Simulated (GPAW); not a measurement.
# MgS3 (Pmm2) in GPAW: single point with PBEsol

Aim: the single point of MgS3 with PBEsol.

Everything below comes from runs of GPAW 26.7.0. Logs are shortened: lines on timing, memory, paths and dates and some standing lists are left out, and cuts for length are marked. The log counts tension as positive stress, the text compression.

## Step 1: Starting point

It takes space group Pmm2 (No. 25, orthorhombic). The conventional cell has a = 4.231 Å, b = 4.830 Å, c = 3.664 Å, α = 90.00°, β = 90.00°, γ = 90.00°. S (site symmetry mm2) has 2 S at 2.44 Å and 2 Mg at 2.69 Å as nearest neighbours. S (site symmetry mm2) is surrounded by 2 S at 2.25 Å and 2 Mg at 2.56 Å. S (site symmetry mm2) is surrounded by 4 S at 2.25 to 2.44 Å. Around Mg (site symmetry mm2) lie 6 S at 2.56 to 2.91 Å.

The cell comes from a database or a generator and needn't be the stable form of this composition.

## Step 2: Single point, PBEsol

Input file run.py:

```python
from ase import Atoms
from ase.dft.bandgap import bandgap
from ase.io import write
from ase.units import GPa
from gpaw import GPAW, PW, setup_paths

setup_paths.insert(0, '.')

atoms = Atoms(['S', 'S', 'S', 'Mg'],
              cell=[[4.23063406, 0.0, 0.0],
                    [0.0, 4.83044563, 0.0],
                    [0.0, 0.0, 3.66443496]],
              scaled_positions=[[0.5, 0.5, 0.65472022],
                                [0.0, 0.0, 0.34525177],
                                [0.5, 0.0, 0.55686382],
                                [0.0, 0.5, 0.10983519]],
              pbc=True)

calc = GPAW(mode=PW(600),
            xc='PBEsol',
            kpts={'size': (5, 5, 6), 'gamma': True},
            occupations={'name': 'fermi-dirac', 'width': 0.05},
            nbands=26,
            maxiter=120,
            txt='gpaw.txt')
atoms.calc = calc
energy = atoms.get_potential_energy()
forces = atoms.get_forces()
stress = atoms.get_stress()
calc.write('gs.gpw')
write('result.traj', atoms)
print(f'Energy: {energy:.6f} eV')
print('Forces (eV/A):')
print(forces.round(4))
print('Stress (GPa):', (stress / GPa).round(3))
print('Fermi level:', round(calc.get_fermi_level(), 4), 'eV')
print(f'Gap: {bandgap(calc)[0]:.4f} eV, direct: {bandgap(calc, direct=True)[0]:.4f} eV')
```

Potentials or basis: PAW data sets generated in the run's folder for this functional, pw.

Command:

```console
$ gpaw-setup -f PBEsol Mg S
$ OMP_NUM_THREADS=1 python run.py
```

gpaw.txt:

```text
__  _  _
 | _ |_)|_||  |
 |__||  | ||/\| - 26.7.0

Input parameters:
  mode=PW(ecut=600.0),
  kpts=MonkhorstPack(size=(5, 5, 6), gamma=True),
  maxiter=120,
  nbands=26,
  occupations=Occupations(name='fermi-dirac', width=0.05),
  xc=XC(name='PBEsol')

Diagonalizing LCAO Hamiltonian
Converting LCAO to pw mode
    .---------.
   /|         |
  / |         |
 *  |  S      |
 |  |         |
 |  .-S-------.
 SMg         /
 |/         /
 *---------*

Atoms  # Å, Bohr magnetons
|   | symbol |        x |        y |        z |    initial magnetic moments |
|---|--------|----------|----------|----------|-----------------------------|
| 0 |      S | 2.115317 | 2.415223 | 2.399180 | ( 0.0000,  0.0000,  0.0000) |
| 1 |      S | 0.000000 | 0.000000 | 1.265153 | ( 0.0000,  0.0000,  0.0000) |
| 2 |      S | 2.115317 | 0.000000 | 2.040591 | ( 0.0000,  0.0000,  0.0000) |
| 3 |     Mg | 0.000000 | 2.415223 | 0.402484 | ( 0.0000,  0.0000,  0.0000) |

Unit cell  # Å
| periodic |        x |        y |        z |  lengths |    angles |
|----------|----------|----------|----------|----------|-----------|
|      yes | 4.230634 | 0.000000 | 0.000000 | 4.230634 | 90.000000 |
|      yes | 0.000000 | 4.830446 | 0.000000 | 4.830446 | 90.000000 |
|      yes | 0.000000 | 0.000000 | 3.664435 | 3.664435 | 90.000000 |

Number of symmetries: 4
Symmetry operations  # r_c * U_cc + t_c -> r_c
|   | kind |            matrix            |
|---|------|------------------------------|
| 0 |  E   |  1, 0, 0,  0, 1, 0,  0, 0, 1 |
| 1 |  σ   |  1, 0, 0,  0,-1, 0,  0, 0, 1 |
| 2 |  σ   | -1, 0, 0,  0, 1, 0,  0, 0, 1 |
| 3 |  C2  | -1, 0, 0,  0,-1, 0,  0, 0, 1 |

BZ-sampling:
  Number of BZ points: 150
  Number of IBZ points: 36

  Monkhorst-Pack size: [5, 5, 6]
  Monkhorst-Pack shift: [0.0, 0.0, 0.08333333333333333]

K-points  # in reciprocal-cell coordinates
|     |                                coordinates |     weight |
|-----|--------------------------------------------|------------|
|   0 | (  0.00000000,   0.00000000,   0.00000000) | 0.00666667 |
|   1 | (  0.00000000,   0.00000000,   0.16666667) | 0.01333333 |
|   2 | (  0.00000000,   0.00000000,   0.33333333) | 0.01333333 |
|   3 | (  0.00000000,   0.00000000,   0.50000000) | 0.00666667 |
|   4 | (  0.00000000,   0.20000000,   0.00000000) | 0.01333333 |
|   5 | (  0.00000000,   0.20000000,   0.16666667) | 0.02666667 |
|   6 | (  0.00000000,   0.20000000,   0.33333333) | 0.02666667 |
|   7 | (  0.00000000,   0.20000000,   0.50000000) | 0.01333333 |
|   8 | (  0.00000000,   0.40000000,   0.00000000) | 0.01333333 |
|   9 | (  0.00000000,   0.40000000,   0.16666667) | 0.02666667 |
| ... |                                            |            |
|  35 | (  0.40000000,   0.40000000,   0.50000000) | 0.02666667 |

Plane wave coefficients: 2518
Cutoff: 600.0 eV

Spin-components: 1 (collinear spins)
Bands:           26
Projectors:      20
Spin-degeneracy: 2
Datatype:        complex128

Parallelization:
  kpt:    1
  domain: 1
  band:   1

Density:
  Valence electrons: 28.0
  Components: 1
  Grid points: [24 28 21]
  Charge: 0.0  # |e|

Potential:
  Grid points: [24 28 21]

species:
  S:
    name:    Sulfur
    Z:       16.0
    valence: 6
    core:    10
    charge:  0.0  # [|e|]
    compensation charges:
      type: gauss
      rc: 0.24  # [Å]
      lmax: 2
    cutoffs:
      filter: 1.77  # [Å]
      core: 1.66  # [Å]
    projectors
    | kind |    occ | energy [eV] | rcut [Å] |
    |------|--------|-------------|----------|
    |   3s |  2.000 |     -17.192 |    0.974 |
    |   3p |  4.000 |      -6.978 |    0.979 |
    |    s |        |      10.020 |    0.974 |
    |    p |        |      20.234 |    0.979 |
    |    d |        |       0.000 |    0.900 |

    Using partial waves for S as LCAO basis

  Mg:
    name:    Magnesium
    Z:       12.0
    valence: 10
    core:    2
    charge:  0.0  # [|e|]
    compensation charges:
      type: gauss
      rc: 0.33  # [Å]
      lmax: 2
    cutoffs:
      filter: 1.86  # [Å]
      core: 0.54  # [Å]
    projectors
    | kind |    occ | energy [eV] | rcut [Å] |
    |------|--------|-------------|----------|
    |   2s |  2.000 |     -79.588 |    1.090 |
    |   3s |  2.000 |      -4.679 |    1.090 |
    |   2p |  6.000 |     -46.550 |    1.085 |
    |   3p |  0.000 |      -1.306 |    1.085 |
    |    d |        |       0.000 |    1.037 |

    Using partial waves for Mg as LCAO basis

Reference energy: -37958.283321  # eV

eigensolver:
  PPCG
  Converge bands: occupied
  niter=2

density mixing:
  MSR1-Mixer
  Pratt-step length: 0.05
  Maximum mixing coefficient: 0.75
  Old densities: 10
  SVD Regularization: 0.005
  Good broyden scale: 1.0
  Trust region scale: 1.0
  Backstep threshold: 4.0
  History deletion threshold: 6.0
  Fourier metric: weight=20.0, sigma=0.015

occupation numbers:
  Fermi-Dirac:
    width: 0.0500  # eV

poisson solver:
  ecut: 4800.0  # eV

xc functional:
  name: PBEsol with 2 nearest neighbor stencil

convergence criteria:
- Maximum [total energy] change in last 3 cyles: 0.0005 eV / valence electron
- Maximum integral of absolute [dens]ity change: 0.0001 electrons / valence electron
- Maximum integral of absolute [eigenst]ate change: 4e-08 eV^2 / valence electron
maximum number of iterations: 120

SCF iterations
|iter     | |      energy | eigst |  dens |
|---------|-|-------------|-------|-------|
|iter:   1| |  -16.939091 | +0.12 |       |
|iter:   2| |  -16.901293 | -1.94 | -1.18 |
|iter:   3| |  -16.679336 | -1.91 | -1.21 |
|iter:   4| |  -16.727069 | -2.22 | -1.71 |
|iter:   5| |  -16.647413 | -2.68 | -1.57 |
|iter:   6| |  -16.644583 | -4.41 | -2.22 |
|iter:   7| |  -16.644729c| -5.36 | -2.78 |
|iter:   8| |  -16.644789c| -6.32 | -3.28 |
|iter:   9| |  -16.644784c| -7.20 | -3.84 |
|iter:  10| |  -16.644783c| -7.47c| -4.45c|

Converged in 10 steps
Energy contributions relative to reference atoms: (reference = -37958.283321)

Energy contributions:
  Kinetic:          10.651211
  Coulomb:          -8.940672
  Zero:              0.298233
  External:          0.000000
  Xc:              -18.638819
  Entropy:          -0.029471
  Spinorbit:         0.000000
  ----------------------------
  Free energy:     -16.659518
  Extrapolated:    -16.644783

dipole moment: (-19.664621, -31.078882, -3.101801)  # |e|*Ang

Fermi level: 6.158
Eigenvalues  # (at kpt = [0.000, 0.000, 0.000])
| band index |      eig [eV] | occ [0-2] |
|------------|---------------|-----------|
|          0 |       -70.242 |     2.000 |
|        ... |               |           |
|          6 |        -3.723 |     2.000 |
|          7 |        -1.371 |     2.000 |
|          8 |        -1.352 |     2.000 |
|          9 |         3.071 |     2.000 |
|         10 |         3.348 |     2.000 |
|         11 |         3.467 |     2.000 |
[... 8 lines left out ...]
|         20 |        13.891 |     0.000 |
|         21 |        14.569 |     0.000 |
|        ... |               |           |
|         25 |        16.243 |     0.000 |

No gap
No difference between direct/indirect transitions

Forces  # eV/Ang
|       x |       y |        z |
|---------|---------|----------|
| 0.00000 | 0.00000 |  0.12090 |  # S    0
| 0.00000 | 0.00000 |  0.27293 |  # S    1
| 0.00000 | 0.00000 | -0.33741 |  # S    2
| 0.00000 | 0.00000 | -0.05655 |  # Mg   3

Stress tensor  # eV/Ang^3
|         x |        y |        z |
|-----------|----------|----------|
| -0.017357 | 0.000000 | 0.000000 |
|  0.000000 | 0.024590 | 0.000000 |
|  0.000000 | 0.000000 | 0.011748 |

# Writing to gs.gpw (mode='')
```

Wall time 32 s (1 thread of Arm Neoverse V2, shared host); peak memory 0.2 GiB.

Results:

- Free energy: -16.6595 eV
- Pressure: -1.0 GPa
- Largest force: 0.337 eV/Å
- Band gap on the k mesh: none (metal or under the smearing width)

Forces in eV/Å, atoms in the order of the input:
```
S    0.000  0.000  0.121
S    0.000  0.000  0.273
S    0.000  0.000 -0.337
Mg   0.000  0.000 -0.057
```

Levels at points of the mesh, in eV from the Fermi level:
| k point | band 10 | band 11 | band 12 | band 13 | band 14 | band 15 | band 16 | band 17 | band 18 | band 19 |
| --- | --- | --- | --- | --- | --- | --- | --- | --- | --- | --- |
| (0.00, 0.00, 0.00) | -3.09 | -2.81 | -2.69 | -2.24 | -0.75 | 0.85 | 3.52 | 3.64 | 4.19 | 4.80 |
| (0.00, 0.00, 0.50) | -5.75 | -3.38 | -3.06 | -2.64 | -1.69 | 1.64 | 2.91 | 3.24 | 5.03 | 5.18 |

Caveat: the cutoff is short for stress and forces, so pressures can be off by a GPa or more.
